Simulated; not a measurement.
# ZnF2: the effect of functional

The system is ZnF2.

```
Zn F
1.0
     4.70480    0.00000    0.00000
     0.00000    4.70480    0.00000
     0.00000    0.00000    3.13380
Zn F
2 4
Direct
  0.50000 0.50000 0.50000
  0.00000 0.00000 0.00000
  0.80240 0.19760 0.50000
  0.69760 0.69760 0.00000
  0.19760 0.80240 0.50000
  0.30240 0.30240 0.00000
```

Alike in all runs:

```yaml
Program: an electronic-structure code
Task: band structure
Potentials_or_basis: all-electron LAPW, scalar-relativistic
Cutoff: 390 eV (chosen from the basis error)
Basis_error_allowed: 0.002 eV/atom
k_mesh: 6 × 6 × 9
Occupations: fermi-dirac, width 0.05 eV
Spin: no spin polarisation
```

```tsv
functional	gap on the mesh (eV)	pressure (GPa)	largest force (eV/Å)
PBEsol	3.43	0.1	0.07
LDA	3.35	-5.8	0.11
r2SCAN	?	?	?
```

Task: What does the run with functional r2SCAN give?

Result: gap on the mesh 4.28 eV; pressure -0.5 GPa; largest force 0.05 eV/Å.

Runs at the PBE level aren't shown here.

Wall time of the runs with 6 atoms in the input: LDA band structure, 29 s; PBEsol band structure, 30 s; r2SCAN band structure, 34 s. They ran on 4 threads of Arm Neoverse V1. This isn't a like-for-like benchmark. The hosts were shared, so the times are rough. The program was a development build.
